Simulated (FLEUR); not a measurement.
# AlIr (Pm-3m) in FLEUR: a series of runs

Runs on AlIr. Level: r2SCAN. Tasks: band structure, equation of state.

Program: FLEUR MaX-R8.1 (later development tree). These are calculated values, not measurements. Logs are shortened: lines on timing, memory, paths and dates and some standing lists are left out, and cuts for length are marked.

## (1) The crystal as given

It takes space group Pm-3m (No. 221, cubic). Conventional cell: a = 2.995 Å, b = 2.995 Å, c = 2.995 Å, α = 90.00°, β = 90.00°, γ = 90.00°. Around Ir (site symmetry m-3m) lie 8 Al at 2.59 Å. Al (site symmetry m-3m) has 8 Ir at 2.59 Å as nearest neighbours.

The cell comes from a database or a generator and needn't be the stable form of this composition.

## (2) Band structure, r2SCAN

inp.xml reads:

```xml
<?xml version="1.0" encoding="UTF-8" standalone="no"?>
<fleurInput fleurInputVersion="0.39">
   <comment>
      AlIr                                                                                                
   </comment>
   <calculationSetup>
      <cutoffs Kmax="5.19" Gmax="16.1" GmaxXC="16.1" numbands="0"/>
      <scfLoop itmax="80" minDistance="0.0001" maxIterBroyd="30" imix="Anderson" alpha="0.05" precondParam="0.0" spinf="2.0" sdNocoIR="T"/>
      <coreElectrons ctail="F" frcor="F" kcrel="0" coretail_lmax="0"/>
      <xcFunctional name="LibXC" relativisticCorrections="F">
         <LibXCName exchange="mgga_x_r2scan" correlation="mgga_c_r2scan"/>
         <AuxGGA exchange="117" correlation="130"/>
      </xcFunctional>
      <magnetism jspins="1"/>
      <soc l_soc="F" theta="0.0" phi="0.0" spav="F"/>
      <expertModes spex="0" secvar="F"/>
      <geometryOptimization l_f="F" forcealpha="1.0" forcemix="BFGS" epsdisp="0.00001" epsforce="0.00001"/>
      <ldaU l_linMix="F" mixParam="0.05" spinf="1.0"/>
   </calculationSetup>
   <cell>
      <bzIntegration valenceElectrons="42.0" mode="hist" fermiSmearingEnergy="0.00183747">
         <kPointListSelection listName="default-1"/>
         <!-- k-points included here -->
         <xi:include xmlns:xi="http://www.w3.org/2001/XInclude" href="kpts.xml"> </xi:include>
      </bzIntegration>
      <!-- symmetry operations included here -->
[... 36 lines left out ...]
         </electronConfig>
         <energyParameters s="3" p="3" d="3" f="4"/>
         <lo type="SCLO" l="0" n="2" eDeriv="0"/>
         <lo type="SCLO" l="1" n="2" eDeriv="0"/>
         <lo type="SCLO" l="2" n="3" eDeriv="2"/>
         <lo type="SCLO" l="3" n="4" eDeriv="2"/>
      </species>
   </atomSpecies>
   <atomGroups>
      <atomGroup species="Iridium (Ir)">
         <relPos label="                   1">1.000/2.000 1.000/2.000 1.000/2.000</relPos>
         <force calculate="T" relaxXYZ="TTT"/>
      </atomGroup>
      <atomGroup species="Aluminum (Al)">
         <relPos label="                   2">.0000000000 .0000000000 .0000000000</relPos>
         <force calculate="T" relaxXYZ="TTT"/>
      </atomGroup>
   </atomGroups>
   <output dos="F" band="F" slice="F">
      <checks vchk="F" cdinf="F"/>
      <bandDOS minEnergy="-.5*Htr" maxEnergy="0.5*Htr" sigma="0.015" storeEVData="T"/>
      <vacuumDOS vacdos="F" integ="F" star="F" nstars="0" locx1="0.0" locy1="0.0" locx2="0.0" locy2="0.0" nstm="0" tworkf="0.0"/>
      <unfoldingBand unfoldBand="F" supercellX="1" supercellY="1" supercellZ="1"/>
      <plotting iplot="0" polar="F">
         <plot TwoD="T" vec1="  1.0  0.0  0.0" vec2="  0.0  1.0  0.0" vec3="  0.0  0.0  1.0" zero="  0.0  0.0  0.0" file="plot"/>
      </plotting>
      <chargeDensitySlicing numkpt="0" minEigenval="0.0" maxEigenval="0.0" nnne="0" pallst="F"/>
      <specialOutput eonly="F"/>
      <moessbauerParams electricFieldGradient="T" isomerShift="T" coreHyperfine="T" valenceHyperfine="T"/>
      <magneticCircularDichroism mcd="F" energyLo="-10.0" energyUp="0.0"/>
   </output>
  <!-- We include the file relax.xml here to enable relaxations (see documentation) -->
  <xi:include xmlns:xi="http://www.w3.org/2001/XInclude" href="relax.xml"> <xi:fallback/> </xi:include>
</fleurInput>
```

crystal.txt reads:

```
AlIr
&input cartesian=F /
2.9945548500  0.0000000000  0.0000000000
0.0000000000  2.9945548500  0.0000000000
0.0000000000  0.0000000000  2.9945548500
1.8897261246
1.0 1.0 1.0

2
77 0.5000000000  0.5000000000  0.5000000000
13 0.0000000000  0.0000000000  0.0000000000

&kpt div1=9 div2=9 div3=9 gamma=T /
```

inp.xml (bands) reads:

```
<?xml version="1.0" encoding="UTF-8" standalone="no"?>
<fleurInput fleurInputVersion="0.39">
   <comment>
      AlIr                                                                                                
   </comment>
   <calculationSetup>
      <cutoffs Kmax="5.19" Gmax="16.1" GmaxXC="16.1" numbands="0"/>
      <scfLoop itmax="80" minDistance="0.0001" maxIterBroyd="30" imix="Anderson" alpha="0.05" precondParam="0.0" spinf="2.0" sdNocoIR="T"/>
      <coreElectrons ctail="F" frcor="F" kcrel="0" coretail_lmax="0"/>
      <xcFunctional name="LibXC" relativisticCorrections="F">
         <LibXCName exchange="mgga_x_r2scan" correlation="mgga_c_r2scan"/>
         <AuxGGA exchange="117" correlation="130"/>
      </xcFunctional>
      <magnetism jspins="1"/>
      <soc l_soc="F" theta="0.0" phi="0.0" spav="F"/>
      <expertModes spex="0" secvar="F"/>
      <geometryOptimization l_f="F" forcealpha="1.0" forcemix="BFGS" epsdisp="0.00001" epsforce="0.00001"/>
      <ldaU l_linMix="F" mixParam="0.05" spinf="1.0"/>
   </calculationSetup>
   <cell>
      <bzIntegration valenceElectrons="42.0" mode="hist" fermiSmearingEnergy="0.00183747">
         <kPointListSelection listName="path-1"/>
         <!-- k-points included here -->
         <xi:include xmlns:xi="http://www.w3.org/2001/XInclude" href="kpts.xml"> </xi:include>
      </bzIntegration>
      <!-- symmetry operations included here -->
[... 36 lines left out ...]
         </electronConfig>
         <energyParameters s="3" p="3" d="3" f="4"/>
         <lo type="SCLO" l="0" n="2" eDeriv="0"/>
         <lo type="SCLO" l="1" n="2" eDeriv="0"/>
         <lo type="SCLO" l="2" n="3" eDeriv="2"/>
         <lo type="SCLO" l="3" n="4" eDeriv="2"/>
      </species>
   </atomSpecies>
   <atomGroups>
      <atomGroup species="Iridium (Ir)">
         <relPos label="                   1">1.000/2.000 1.000/2.000 1.000/2.000</relPos>
         <force calculate="T" relaxXYZ="TTT"/>
      </atomGroup>
      <atomGroup species="Aluminum (Al)">
         <relPos label="                   2">.0000000000 .0000000000 .0000000000</relPos>
         <force calculate="T" relaxXYZ="TTT"/>
      </atomGroup>
   </atomGroups>
   <output dos="F" band="T" slice="F">
      <checks vchk="F" cdinf="F"/>
      <bandDOS minEnergy="-.5*Htr" maxEnergy="0.5*Htr" sigma="0.015" storeEVData="T"/>
      <vacuumDOS vacdos="F" integ="F" star="F" nstars="0" locx1="0.0" locy1="0.0" locx2="0.0" locy2="0.0" nstm="0" tworkf="0.0"/>
      <unfoldingBand unfoldBand="F" supercellX="1" supercellY="1" supercellZ="1"/>
      <plotting iplot="0" polar="F">
         <plot TwoD="T" vec1="  1.0  0.0  0.0" vec2="  0.0  1.0  0.0" vec3="  0.0  0.0  1.0" zero="  0.0  0.0  0.0" file="plot"/>
      </plotting>
      <chargeDensitySlicing numkpt="0" minEigenval="0.0" maxEigenval="0.0" nnne="0" pallst="F"/>
      <specialOutput eonly="F"/>
      <moessbauerParams electricFieldGradient="T" isomerShift="T" coreHyperfine="T" valenceHyperfine="T"/>
      <magneticCircularDichroism mcd="F" energyLo="-10.0" energyUp="0.0"/>
   </output>
  <!-- We include the file relax.xml here to enable relaxations (see documentation) -->
  <xi:include xmlns:xi="http://www.w3.org/2001/XInclude" href="relax.xml"> <xi:fallback/> </xi:include>
</fleurInput>
```

Potentials or basis: all-electron, FLAPW.

On the command line:

```console
inpgen -f crystal.txt -profile fastHighL
# inp.xml edited to the form shown
fleur_MPI
fleur_MPI   # second run, on inp.xml (bands)
```

Log:

```text
Welcome to FLEUR        (www.flapw.de)
      MaX-Release 8.1          (www.max-centre.eu)
 func_ids         498         497         498         497
 MetaGGA potential functional detected - V_tau will be computed
 Auxiliary Potential for radial basis: exchange=         117  correlation=         130
The functional 'Re-regularized SCAN exchange by Furness et al' is an exchange functional, it belongs to the 'MGGA' family and is defined in the reference(s):
[1] J. W. Furness, A. D. Kaplan, J. Ning, J. P. Perdew, and J. Sun.,  J. Phys. Chem. Lett. 11, 8208-8215 (2020)
[2] J. W. Furness, A. D. Kaplan, J. Ning, J. P. Perdew, and J. Sun.,  J. Phys. Chem. Lett. 11, 9248-9248 (2020)
The functional 'Re-regularized SCAN correlation by Furness et al' is a correlation functional, it belongs to the 'MGGA' family and is defined in the reference(s):
[1] J. W. Furness, A. D. Kaplan, J. Ning, J. P. Perdew, and J. Sun.,  J. Phys. Chem. Lett. 11, 8208-8215 (2020)
[2] J. W. Furness, A. D. Kaplan, J. Ning, J. P. Perdew, and J. Sun.,  J. Phys. Chem. Lett. 11, 9248-9248 (2020)
 Using same functional for VXC and EXC

 ========== k-point set info ==========
 Selected k-point list: default-1
 k-point list type: mesh
 9 x 9 x 9
 Number of k points: 35

 ------------Calculation Setup---------------------------
 Number of MPI-tasks      :            1
 Number of PE/node        :            1
 Number of OMP-threads    :            1
 Most efficient MPI parallelization for:
           1           5           7          35
 Additional eigenvalue parallelization possible
 Number of basis functions:          539
 Approximate size of matrices (H+S) per k-point:         0.004 GB
 --------------------------------------------------------
The functional 'Hammer, Hansen, and Norskov' is an exchange functional, it belongs to the 'GGA' family and is defined in the reference(s):
[1] B. Hammer, L. B. Hansen, and J. K. Nørskov.,  Phys. Rev. B 59, 7413 (1999)
The functional 'Perdew, Burke & Ernzerhof' is a correlation functional, it belongs to the 'GGA' family and is defined in the reference(s):
[1] J. P. Perdew, K. Burke, and M. Ernzerhof.,  Phys. Rev. Lett. 77, 3865 (1996)
[2] J. P. Perdew, K. Burke, and M. Ernzerhof.,  Phys. Rev. Lett. 78, 1396 (1997)
 Using same functional for VXC and EXC
 Using auxiliary GGA potential for the first iteration of MetaGGA calculation.
 Reset of history
 Reset of history
 Iteration:     1   Distance:      49.68987134 me/bohr^3
The functional 'Hammer, Hansen, and Norskov' is an exchange functional, it belongs to the 'GGA' family and is defined in the reference(s):
[1] B. Hammer, L. B. Hansen, and J. K. Nørskov.,  Phys. Rev. B 59, 7413 (1999)
The functional 'Perdew, Burke & Ernzerhof' is a correlation functional, it belongs to the 'GGA' family and is defined in the reference(s):
[1] J. P. Perdew, K. Burke, and M. Ernzerhof.,  Phys. Rev. Lett. 77, 3865 (1996)
[2] J. P. Perdew, K. Burke, and M. Ernzerhof.,  Phys. Rev. Lett. 78, 1396 (1997)
 Using same functional for VXC and EXC
 Iteration:     2   Distance:      47.08886634 me/bohr^3
The functional 'Hammer, Hansen, and Norskov' is an exchange functional, it belongs to the 'GGA' family and is defined in the reference(s):
[1] B. Hammer, L. B. Hansen, and J. K. Nørskov.,  Phys. Rev. B 59, 7413 (1999)
The functional 'Perdew, Burke & Ernzerhof' is a correlation functional, it belongs to the 'GGA' family and is defined in the reference(s):
[1] J. P. Perdew, K. Burke, and M. Ernzerhof.,  Phys. Rev. Lett. 77, 3865 (1996)
[2] J. P. Perdew, K. Burke, and M. Ernzerhof.,  Phys. Rev. Lett. 78, 1396 (1997)
 Using same functional for VXC and EXC
 Iteration:     3   Distance:      44.70665627 me/bohr^3
The functional 'Hammer, Hansen, and Norskov' is an exchange functional, it belongs to the 'GGA' family and is defined in the reference(s):
[1] B. Hammer, L. B. Hansen, and J. K. Nørskov.,  Phys. Rev. B 59, 7413 (1999)
The functional 'Perdew, Burke & Ernzerhof' is a correlation functional, it belongs to the 'GGA' family and is defined in the reference(s):
[1] J. P. Perdew, K. Burke, and M. Ernzerhof.,  Phys. Rev. Lett. 77, 3865 (1996)
[2] J. P. Perdew, K. Burke, and M. Ernzerhof.,  Phys. Rev. Lett. 78, 1396 (1997)
 Using same functional for VXC and EXC
 Iteration:     4   Distance:       4.03845128 me/bohr^3
The functional 'Hammer, Hansen, and Norskov' is an exchange functional, it belongs to the 'GGA' family and is defined in the reference(s):
[1] B. Hammer, L. B. Hansen, and J. K. Nørskov.,  Phys. Rev. B 59, 7413 (1999)
The functional 'Perdew, Burke & Ernzerhof' is a correlation functional, it belongs to the 'GGA' family and is defined in the reference(s):
[1] J. P. Perdew, K. Burke, and M. Ernzerhof.,  Phys. Rev. Lett. 77, 3865 (1996)
[2] J. P. Perdew, K. Burke, and M. Ernzerhof.,  Phys. Rev. Lett. 78, 1396 (1997)
 Using same functional for VXC and EXC
 Iteration:     5   Distance:       2.07459755 me/bohr^3
The functional 'Hammer, Hansen, and Norskov' is an exchange functional, it belongs to the 'GGA' family and is defined in the reference(s):
[1] B. Hammer, L. B. Hansen, and J. K. Nørskov.,  Phys. Rev. B 59, 7413 (1999)
The functional 'Perdew, Burke & Ernzerhof' is a correlation functional, it belongs to the 'GGA' family and is defined in the reference(s):
[1] J. P. Perdew, K. Burke, and M. Ernzerhof.,  Phys. Rev. Lett. 77, 3865 (1996)
[2] J. P. Perdew, K. Burke, and M. Ernzerhof.,  Phys. Rev. Lett. 78, 1396 (1997)
 Using same functional for VXC and EXC
 Iteration:     6   Distance:       1.43651315 me/bohr^3
The functional 'Hammer, Hansen, and Norskov' is an exchange functional, it belongs to the 'GGA' family and is defined in the reference(s):
[1] B. Hammer, L. B. Hansen, and J. K. Nørskov.,  Phys. Rev. B 59, 7413 (1999)
The functional 'Perdew, Burke & Ernzerhof' is a correlation functional, it belongs to the 'GGA' family and is defined in the reference(s):
[1] J. P. Perdew, K. Burke, and M. Ernzerhof.,  Phys. Rev. Lett. 77, 3865 (1996)
[2] J. P. Perdew, K. Burke, and M. Ernzerhof.,  Phys. Rev. Lett. 78, 1396 (1997)
 Using same functional for VXC and EXC
[... 26 lines left out ...]
[2] J. P. Perdew, K. Burke, and M. Ernzerhof.,  Phys. Rev. Lett. 78, 1396 (1997)
 Using same functional for VXC and EXC
 Iteration:    11   Distance:       0.00797081 me/bohr^3
The functional 'Hammer, Hansen, and Norskov' is an exchange functional, it belongs to the 'GGA' family and is defined in the reference(s):
[1] B. Hammer, L. B. Hansen, and J. K. Nørskov.,  Phys. Rev. B 59, 7413 (1999)
The functional 'Perdew, Burke & Ernzerhof' is a correlation functional, it belongs to the 'GGA' family and is defined in the reference(s):
[1] J. P. Perdew, K. Burke, and M. Ernzerhof.,  Phys. Rev. Lett. 77, 3865 (1996)
[2] J. P. Perdew, K. Burke, and M. Ernzerhof.,  Phys. Rev. Lett. 78, 1396 (1997)
 Using same functional for VXC and EXC
 Iteration:    12   Distance:       0.00097880 me/bohr^3
The functional 'Hammer, Hansen, and Norskov' is an exchange functional, it belongs to the 'GGA' family and is defined in the reference(s):
[1] B. Hammer, L. B. Hansen, and J. K. Nørskov.,  Phys. Rev. B 59, 7413 (1999)
The functional 'Perdew, Burke & Ernzerhof' is a correlation functional, it belongs to the 'GGA' family and is defined in the reference(s):
[1] J. P. Perdew, K. Burke, and M. Ernzerhof.,  Phys. Rev. Lett. 77, 3865 (1996)
[2] J. P. Perdew, K. Burke, and M. Ernzerhof.,  Phys. Rev. Lett. 78, 1396 (1997)
 Using same functional for VXC and EXC
 Iteration:    13   Distance:       0.00073625 me/bohr^3
The functional 'Hammer, Hansen, and Norskov' is an exchange functional, it belongs to the 'GGA' family and is defined in the reference(s):
[1] B. Hammer, L. B. Hansen, and J. K. Nørskov.,  Phys. Rev. B 59, 7413 (1999)
The functional 'Perdew, Burke & Ernzerhof' is a correlation functional, it belongs to the 'GGA' family and is defined in the reference(s):
[1] J. P. Perdew, K. Burke, and M. Ernzerhof.,  Phys. Rev. Lett. 77, 3865 (1996)
[2] J. P. Perdew, K. Burke, and M. Ernzerhof.,  Phys. Rev. Lett. 78, 1396 (1997)
 Using same functional for VXC and EXC
 Iteration:    14   Distance:       0.00024420 me/bohr^3
The functional 'Hammer, Hansen, and Norskov' is an exchange functional, it belongs to the 'GGA' family and is defined in the reference(s):
[1] B. Hammer, L. B. Hansen, and J. K. Nørskov.,  Phys. Rev. B 59, 7413 (1999)
The functional 'Perdew, Burke & Ernzerhof' is a correlation functional, it belongs to the 'GGA' family and is defined in the reference(s):
[1] J. P. Perdew, K. Burke, and M. Ernzerhof.,  Phys. Rev. Lett. 77, 3865 (1996)
[2] J. P. Perdew, K. Burke, and M. Ernzerhof.,  Phys. Rev. Lett. 78, 1396 (1997)
 Using same functional for VXC and EXC
 Iteration:    15   Distance:       0.00002764 me/bohr^3

 ********************************************************************
 Run finished successfully
 Stop message:
   all done
 ********************************************************************
```

Wall time 69 s (1 thread of Arm Neoverse V2, shared host); peak memory 0.09 GiB.

Results:

| Property | Result |
| --- | --- |
| Free energy | -492513.7018 eV |
| Band gap along the path | none (metal or under the smearing width) |
| Valence electrons inside the program's atomic spheres | Ir 30.08; Al 8.74 (radii Ir 2.6, Al 1.89 bohr) |

Levels at the corners of the path, in eV from the Fermi level:
| point | band 18 | band 19 | band 20 | band 21 | band 22 | band 23 | band 24 | band 25 |
| --- | --- | --- | --- | --- | --- | --- | --- | --- |
| Γ | -6.07 | -1.95 | -1.95 | -1.95 | 4.59 | 4.59 | 4.59 | 10.39 |
| X | -5.22 | -3.95 | -3.95 | -1.66 | 0.35 | 6.13 | 9.59 | 9.59 |
| M | -3.50 | -3.50 | -3.44 | -3.44 | -0.18 | 2.45 | 5.62 | 9.76 |
| Γ | -6.07 | -1.95 | -1.95 | -1.95 | 4.59 | 4.59 | 4.59 | 10.39 |
| R | -7.16 | -0.07 | -0.07 | 1.59 | 2.09 | 2.09 | 2.09 | 7.05 |
| X | -5.22 | -3.95 | -3.95 | -1.66 | 0.35 | 6.13 | 9.59 | 9.59 |
| M | -3.50 | -3.50 | -3.44 | -3.44 | -0.18 | 2.45 | 5.62 | 9.76 |
| R | -7.16 | -0.07 | -0.07 | 1.59 | 2.09 | 2.09 | 2.09 | 7.05 |

Core levels (eV from the Fermi level):
```csv
atom,levels
1 Ir,"1s1/2 -76019.4, 2s1/2 -13284.1, 2p1/2 -12722.2, 2p3/2 -11094.5, 3s1/2 -3102.9, 3p1/2 -2851.7, 3p3/2 -2495.3, 4s1/2 -657.8, 3d3/2 -2077.2, 3d5/2 -2000.2, 4p1/2 -551.9, 4p3/2 -467.6, 4d3/2 -294.4, 4d5/2 -278.7"
2 Al,1s1/2 -1506.6
```

Caveat: the meta-GGA is that of a development version, with a GGA for the radial functions and cores and without core tails; spin-orbit coupling is left out, which moves the levels of the heavy elements.

[end of part 1 of 2]
